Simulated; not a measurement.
# CaMn2P2 (P-3m1): notebook

The runs below take CaMn2P2 through relaxation of cell and atoms, with PBEsol.

All numbers are computed with an electronic-structure code; they aren't measurements. Logs are shortened: lines on timing, memory, paths and dates and some standing lists are left out, and cuts for length are marked.

### Step 1. Starting point

It takes space group P-3m1 (No. 164, trigonal). Conventional cell: a = 3.795 Å, b = 3.795 Å, c = 6.782 Å, α = 90.00°, β = 90.00°, γ = 120.00°. Around Mn (site symmetry 3m) lie 4 P at 2.27 to 2.30 Å. Ca (site symmetry -3m) has 6 P at 2.91 Å as nearest neighbours. P (site symmetry 3m) is surrounded by 4 Mn at 2.27 to 2.30 Å.

The cell is a database's computed one.

### Step 2. Relaxation of cell and atoms, PBEsol, collinear spin, ferromagnetic start, target pressure 10 GPa, at which the enthalpy is minimised

Contents of input.yaml:

```yaml
crystal:
  lattice:
    - [3.7945547274, 0.0, 0.0]
    - [-1.8972773637, 3.28618079, 0.0]
    - [0.0, 0.0, 6.781744]
  atoms:
    - { symbol: Mn, position: [0.6666666667, 0.3333333333, 0.38335], spin: 4.0 }
    - { symbol: Mn, position: [0.3333333333, 0.6666666667, 0.61665], spin: 4.0 }
    - { symbol: Ca, position: [0.0, 0.0, 0.0] }
    - { symbol: P, position: [0.3333333333, 0.6666666667, 0.281995] }
    - { symbol: P, position: [0.6666666667, 0.3333333333, 0.718005] }
hamiltonian:
  xc: pbesol
  pseudopotentials: { kind: paw }
magnetization:
  spin_polarized: true
kpoints:
  mp_grid: { grid: [6, 6, 3] }
scf:
  occupations: { method: fermi_dirac, width: 0.05 }
output:
  forces: true
  stress: true
  eigenvalues: true
  write_density: true
  write_potential: true
  elf: true
  volumetric_format: npy
relax:
  f_tol: 0.01
  max_steps: 40
  cell: { stress_tol: 0.05, p_target: 10.0 }
```

Potentials or basis: built-in PAW.

Command:

```sh
$ dft run input.yaml --threads 2 --pin off --max-ram 5632MiB --backend cpu --events-out ev --progress --plain --runs-dir out
```

The log of the run:

```text
Warning: RAYON_NUM_THREADS=2 ignored (pool sized by the plan → 2); use --threads N
Engine: dft, aarch64-unknown-linux-gnu
Pseudopotentials: kind: paw
Pseudopotential: Mn, paw, valence charge 15, recommended cutoff 420 eV (normal), Mn.paw
Pseudopotential: Ca, paw, valence charge 10, recommended cutoff 420 eV (normal), Ca.paw
Pseudopotential: P, paw, valence charge 5, recommended cutoff 420 eV (normal), P.paw
Functional definition: PBEsol
  exchange = pbesol_x
  correlation = pbesol_c
Crystal: 5 atoms, lattice volume = 84.566 Å³
Basis set: ecut = 420 eV, 1643 PW (Γ), exchange–correlation on 54×54×96 points (8 copies of the dense FFT grid, shifted against one another)
Bands: 35, of which v1, the nominal top of the filled ones, is band 25 counted from 1 (24 counted from 0)
Symmetry: 12 space group operations
Space group: P-3m1 (ITA 164), of the structure as read, at distance tolerance 4.4e-5 Å
Magnetic group: BNS 164.85 (UNI 1315), of the structure as read, at distance tolerance 4.4e-5 Å
k-points: 17 of 108
Non-local potential: Mn, projectors of the file, l = 0: 3, l = 1: 2, l = 2: 3, l = 3: 1
Non-local potential: Ca, projectors of the file, l = 0: 3, l = 1: 2, l = 2: 2
Non-local potential: P, projectors of the file, l = 0: 2, l = 1: 2, l = 2: 2
PAW form: soft (Blöchl's): semilocal exchange-correlation on the pseudo side does not see the compensation charge
PAW frozen core: Mn, regenerated for the run's functional, and the local potential with it (the file was generated under x = pbe(κ = 0.804, μ = 0.2195149727645171), c = pbe(β = 0.06672455060314922))
PAW frozen core: Ca, regenerated for the run's functional, and the local potential with it (the file was generated under x = pbe(κ = 0.804, μ = 0.2195149727645171), c = pbe(β = 0.06672455060314922))
PAW frozen core: P, regenerated for the run's functional, and the local potential with it (the file was generated under x = pbe(κ = 0.804, μ = 0.2195149727645171), c = pbe(β = 0.06672455060314922))
PAW one-centre angular grid: Mn, 590 points (default); XC on 64 Gauss nodes
PAW one-centre angular grid: Ca, 110 points (default); XC on 64 Gauss nodes
PAW one-centre angular grid: P, 110 points (default); XC on 64 Gauss nodes
Initial density: superposition of atomic densities (chi_scale 0.1, normalization cell, long waves kept (reshape's long-wave potential 0.13 eV rms))
Starting moments: Σ|m| = 8 μB on 2 of 5 sites
Initial wavefunctions: pseudopotential atomic-orbital guess
Functional: x = pbesol(κ = 0.804, μ = 0.12345679012345678), c = pbesol(β = 0.046)
SCF iter   1: F=—  HF=-11014.318527 eV  |F-HF|=—  |Δ(HF+E_count)|=         —  Δρ=5.96e-2 (↑5.96e-2 ↓2.48e-2)  dr2=1.06e1  dr2_m=7.29e-1  M=6.528 μB ∫|m|=7.060 μB  β_m=0.30  ethr=3.10e-3  ⟨swp⟩=9.8  Hψ=6355  notcnv=0
Mixer restart at iter 1: flushing history
preconditioner: auto → Kerker (q_TF=auto, 2.500 Å⁻¹)  [metal: Δε(μ)=0.025 eV  Ē_g=6.819 eV  σ=0.050 eV  W_gap=0.12  n_scr=22 (ndim 8)  ℏωp=20.6 eV  f_vac=0.000  D(μ)=6.04/eV (n_scr^D=66)]
spin=Collinear: Kerker preconditioning applied to the charge; magnetization (m = ρ↑ − ρ↓) channel mixes plain (no charge-response kernel on spin).
SCF iter   2: F=—  HF=-11012.748969 eV  |F-HF|=—  |Δ(HF+E_count)|=    1.57e0  Δρ=2.80e-2 (↑2.80e-2 ↓2.46e-2)  dr2=2.82e0  dr2_m=3.61e-1  M=6.371 μB ∫|m|=6.911 μB  β_m=0.42  ethr=3.10e-3  ⟨swp⟩=3.2  Hψ=2160  notcnv=0  defer=84
SCF iter   3: F=—  HF=-11013.341461 eV  |F-HF|=—  |Δ(HF+E_count)|=   5.92e-1  Δρ=2.77e-2 (↑1.89e-2 ↓2.77e-2)  dr2=4.47e-1  dr2_m=3.72e-1  M=5.841 μB ∫|m|=6.413 μB  β_m=0.71  ethr=3.10e-3  ⟨swp⟩=2.8  Hψ=1585  notcnv=0  defer=84
SCF iter   4: F=—  HF=-11014.399216 eV  |F-HF|=—  |Δ(HF+E_count)|=    1.06e0  Δρ=2.28e-2 (↑1.57e-2 ↓2.28e-2)  dr2=2.34e-1  dr2_m=2.72e-1  M=5.091 μB ∫|m|=5.749 μB  β_m=0.61  ethr=8.94e-4  ⟨swp⟩=3.1  Hψ=1961  notcnv=0  defer=82
SCF iter   5: F=—  HF=-11014.961408 eV  |F-HF|=—  |Δ(HF+E_count)|=         —  Δρ=3.77e-2 (↑3.77e-2 ↓2.53e-2)  dr2=1.21e-1  dr2_m=7.58e-1  M=3.909 μB ∫|m|=4.528 μB  β_m=0.85  ethr=4.67e-4  ⟨swp⟩=3.0  Hψ=2018  notcnv=0  defer=87
Mixer restart at iter 5: flushing history
SCF iter   6: F=—  HF=-11014.874875 eV  |F-HF|=—  |Δ(HF+E_count)|=   8.65e-2  Δρ=1.41e-2 (↑7.56e-3 ↓1.41e-2)  dr2=3.70e-1  dr2_m=9.63e-3  M=3.944 μB ∫|m|=4.507 μB  β_m=0.85  ethr=2.43e-4  ⟨swp⟩=3.8  Hψ=2673  notcnv=0  defer=92
SCF iter   7: F=—  HF=-11014.915982 eV  |F-HF|=—  |Δ(HF+E_count)|=   4.11e-2  Δρ=1.89e-2 (↑1.89e-2 ↓3.19e-3)  dr2=2.06e-1  dr2_m=6.94e-2  M=3.685 μB ∫|m|=4.211 μB  β_m=0.73  ethr=2.43e-4  ⟨swp⟩=4.2  Hψ=2833  notcnv=0  defer=83
[... 100 lines left out ...]
SCF iter   8: F=—  HF=-11014.732948 eV  |F-HF|=—  |Δ(HF+E_count)|=   5.65e-9  Δρ=1.55e-7 (↑7.52e-8 ↓1.55e-7)  dr2=5.40e-11  dr2_m=1.42e-12  M=2.837 μB ∫|m|=3.190 μB  β_m=0.96  ethr=7.83e-12  ⟨swp⟩=2.2  Hψ=1790  notcnv=0
SCF iter   9: F=—  HF=-11014.732948 eV  |F-HF|=—  |Δ(HF+E_count)|=  3.82e-11  Δρ=2.30e-8 (↑2.30e-8 ↓1.96e-8)  dr2=2.04e-12  dr2_m=2.03e-14  M=2.837 μB ∫|m|=3.190 μB  β_m=0.98  ethr=1.00e-12  ⟨swp⟩=2.0  Hψ=1408  notcnv=0
SCF iter  10: F=-11014.732948 eV  HF=-11014.732948 eV  |F-HF|=2.18e-11  |Δ(HF+E_count)|=  3.64e-12  Δρ=8.50e-8 (↑6.03e-8 ↓8.50e-8)  dr2=2.49e-11  dr2_m=1.43e-13  M=2.837 μB ∫|m|=3.190 μB  ethr=1.00e-12  ⟨swp⟩=4.8  Hψ=5189  notcnv=0
SCF 7 converged in 10 iterations: F = -11014.732948 eV  dr2 = 2.49e-11
relax step   7: F+E_penalty+E_count = -11014.73294801 eV  Δ(F+E_penalty+E_count) = +1.189e-3 eV  max|allowed force component| = 5.121e-4 eV/Å  Δτ_max = 0.0000 Å  P = +9.991 GPa  Ω = 74.078 Å³  stress off target by 1.17e-2 GPa  SCF on the basis re-selected at this cell (its energy is not comparable with the rows above)  (10 SCF iters)
basis re-selected at this cell: Δ(F+E_penalty+E_count) = +1.189e-3 eV, ΔP = -0.012 GPa vs the last step (what re-selecting the basis moved, of the pressure what is left beyond the Pulay correction that the steps carried, after the strain that the cell walked since its last selection, with what the two solves' SCF thresholds leave and, on support functions, any second-order correction that the steps lacked; it is no measure of the basis error at this ecutwfc). The dense FFT grid was sized anew with the basis: this SCF ran on 25×25×45 points, the steps before it on 27×27×48, so part of this shift can come from that change (see relax.cell in the input reference). This SCF's stress stands 1.17e-2 GPa from its target on what of the cell is left free (relax.cell.stress_tol is 5.00e-2 GPa) and its largest allowed force component is 5.12e-4 eV/Å (relax.f_tol is 1.00e-2 eV/Å): within both
SCF converged after 10 iterations
Magnetization: 2.8366 μB (26.4183 up, 23.5817 down)
Absolute magnetization: 3.1919 μB (∫|ρ↑−ρ↓|, with the PAW one-centre terms)
Spin contamination: 0.0722 ħ² per cell (⟨S²⟩ above its minimum at these occupations)
Per-site moments (μB) at R_I (Å): [(1.3478193847279327, 0.9075684873883205), (1.3478193847279325, 0.9075684873883204), (-0.0028181468014891733, 1.141692488239722), (-0.05032953082516214, 0.9075684873883205), (-0.050329530825162214, 0.9075684873883204)]
Free energy (F): -11014.732948 eV
Harris-Foulkes:  -11014.732948 eV  (|F-HF|=2.18e-11)
Internal energy: -11014.704625 eV  (E = F + TS)
E sigma→0 (E₀):  -11014.718786 eV
Entropy (-TS):   -0.028323 eV (-5.665 meV/atom)
Fermi energy:    12.848859 eV
--- Per-component energies (eV) ---
  E_band       = -556.369172
  E_kinetic    = 1053.897558
  E_local      = -5853.102705  (includes V_loc(G=0)·N_el)
  E_nonlocal   = 615.747897
  E_hartree    = 2448.153407
  E_xc         = -493.575453
  E_vxc        = -595.109451  (∫ρ·V_xc dr)
  E_paw        = -4484.843063  (= ΣΔE_a)
  E_vpaw       = -674.108828  (= ΣTr[D̂ρ^β])
  E_aug_tail   = -0.000018  (compensation charges beyond the density's cutoff)
  E_ewald      = -4301.532535
  E_core_change = 0.550287  (= ΣΔE_core)
  E_smearing   = -0.028323  (= −TS)
  E_closure    = 0.000000  (closes the sum)
  Σ components = -11014.732948   (vs F -11014.732948, Δ=0.00e0)
--- Forces (eV/Å), atoms counted from 1 ---
  atom   1  Mn    -0.00000000    -0.00000000    -0.00051207
  atom   2  Mn     0.00000000     0.00000000     0.00051207
  atom   3  Ca     0.00000000     0.00000000     0.00000000
  atom   4  P      0.00000000     0.00000000    -0.00003069
  atom   5  P      0.00000000    -0.00000000     0.00003069
  max |Σ_I F_I| component: 4.63e-18 eV/Å
--- Stress (GPa, compression-positive) ---
        9.988328      -0.000000      -0.000000
       -0.000000       9.988328       0.000000
       -0.000000       0.000000       9.997189
  P = ⅓ Tr σ = 9.9913 GPa (99.913 kbar)
--- Band table (eV; the first three rows and the last of 34) ---
  k-point 0 ↑: bands = ["-66.7194", "-66.6754", "-35.7622", "-35.7622", "-35.6620", "-35.6620", "-35.4639", "-35.3562", "-26.8492", "-8.1726", "-7.9317", "-7.9317", "0.2186", "1.8757", "7.2306", "8.4721", "8.4721", "8.7725", "8.8527", "8.8527", "10.8304", "10.8304", "11.9017", "12.2879", "12.2879", "14.5822", "14.5822", "15.0125", "15.7578", "16.2625", "16.2625", "16.6845", "16.6845", "17.5623", "17.9746"]
  k-point 1 ↑: bands = ["-66.7194", "-66.6754", "-35.7622", "-35.7622", "-35.6620", "-35.6620", "-35.4638", "-35.3562", "-26.8492", "-8.1761", "-7.9318", "-7.9318", "0.4812", "1.4938", "7.4006", "8.3950", "8.3950", "8.9314", "8.9316", "8.9316", "10.9348", "10.9348", "11.9032", "12.1780", "12.1780", "13.7884", "14.5549", "14.5549", "15.7968", "15.7968", "16.9126", "16.9727", "16.9727", "18.0146", "18.6561"]
  k-point 2 ↑: bands = ["-66.7168", "-66.6779", "-35.7663", "-35.7638", "-35.6748", "-35.6592", "-35.4514", "-35.3590", "-26.8415", "-8.1493", "-8.0170", "-7.9493", "0.5522", "1.9994", "7.5055", "8.1921", "8.4125", "8.6182", "9.0113", "9.0598", "10.7285", "10.7983", "11.5872", "12.1432", "12.1768", "13.4186", "14.3685", "14.3687", "15.2641", "15.5461", "15.6909", "17.0171", "17.5317", "18.0518", "18.0672"]
  k-point 16 ↓: bands = ["-65.1453", "-65.1453", "-34.1920", "-34.1764", "-34.1764", "-34.0438", "-34.0039", "-34.0039", "-26.8167", "-8.1565", "-8.1565", "-8.0761", "2.3140", "2.3140", "7.9867", "7.9867", "8.2624", "8.7384", "9.7636", "9.7636", "10.9981", "11.5564", "12.1527", "12.1527", "12.6826", "13.4904", "13.4904", "14.3199", "14.3199", "15.5800", "17.4402", "17.4402", "18.0723", "19.4508", "19.4508"]
--- Relaxed structure (6 steps of the walk, 6 accepted, 1 SCFs on fresh bases) ---
  F+E_penalty+E_count = -11014.73294801 eV   max|allowed force component| = 5.121e-4 eV/Å   (the final SCF, on the basis selected at the relaxed cell)
  cell:  # Å, volume = 74.0783 Å³
    - [3.6357754847876147, -7.103823017291564e-33, -4.2650226817326813e-17]
    - [-1.8178877423938073, 3.1486739322827577, 2.132511340866341e-17]
    - [-7.622578684332126e-17, 2.3805317381780686e-33, 6.470922649342039]
  atoms:
    - { symbol: Mn, position: [0.6666666666666665, 0.33333333333333326, 0.3806309309449041] }
    - { symbol: Mn, position: [0.33333333333333326, 0.6666666666666665, 0.619369069055096] }
    - { symbol: Ca, position: [-7.676373561878626e-35, -1.2011369884168495e-34, 5.1158624565504304e-20] }
    - { symbol: P, position: [0.33333333333333326, 0.6666666666666665, 0.27877177397385344] }
    - { symbol: P, position: [0.6666666666666665, 0.33333333333333326, 0.7212282260261464] }
```

Wall time 26 s (2 threads of Arm Neoverse V2, shared host); peak memory 0.44 GiB.

What came out:

* Free energy: -11014.7329 eV
* Relaxed volume: 14.82 Å³/atom
* Relaxed cell: a = 3.636 Å, b = 3.636 Å, c = 6.471 Å, α = 90.00°, β = 90.00°, γ = 120.00°
* Space group after relaxing (to 0.05 Å): P-3m1 (No. 164)
* Energy change on relaxing (the enthalpy is what falls): +23.1 meV/atom
* Ionic steps: 7
* Pressure after relaxing: 10.0 GPa
* Band gap on the k mesh: none (metal or under the smearing width)
* Net moment: 2.84 μB per cell
* Absolute moment: 3.19 μB per cell
* Site moments: Mn +1.35; Ca -0.00; P -0.05 μB

Step by step:
```csv
step,energy change (eV),largest force (eV/Å),volume (Å³)
1,0.0000,0.3214,84.57
2,0.0740,0.6234,75.64
3,0.1293,0.1684,73.94
4,0.1202,0.0820,74.00
5,0.1149,0.0196,74.07
6,0.1145,0.0004,74.08
7,0.1157,0.0005,74.08
```

Final structure:
```xyz
5
Lattice="3.6358 0.0000 0.0000 -1.8179 3.1487 0.0000 0.0000 0.0000 6.4709" Properties=species:S:1:pos:R:3 pbc="T T T"
Mn    1.8179    1.0496    2.4630
Mn    0.0000    2.0991    4.0079
Ca    0.0000    0.0000    0.0000
P     0.0000    2.0991    1.8039
P     1.8179    1.0496    4.6670
```

Levels at points of the mesh, in eV from the Fermi level:
Spin up:
| k point | band 24 | band 25 | band 26 | band 27 | band 28 | band 29 |
| --- | --- | --- | --- | --- | --- | --- |
| (0.00, 0.00, 0.00) | -0.56 | -0.56 | 1.73 | 1.73 | 2.16 | 2.91 |
| (0.00, -0.50, 0.00) | -1.27 | -0.76 | -0.71 | -0.68 | -0.63 | 0.56 |
Spin down:
```
            k point  band 20  band 21  band 22  band 23  band 24  band 25  band 26  band 27
 (0.00, 0.00, 0.00)    -3.39    -1.13    -1.13     0.28     0.57     0.57     2.32     2.45
(0.00, -0.50, 0.00)    -2.53    -1.65    -1.40    -0.74    -0.11     0.02     0.41     0.56
```

Caveat: the plane-wave basis is chosen anew once the cell has moved, so the energies of steps on either side of that aren't comparable; only a ferromagnetic start was run, and an antiferromagnetic order may lie lower in energy; the PAW data sets come from PBE, with cores solved anew for the run's functional, which leaves a small shift of forces and pressure.

[end of part 1 of 2]
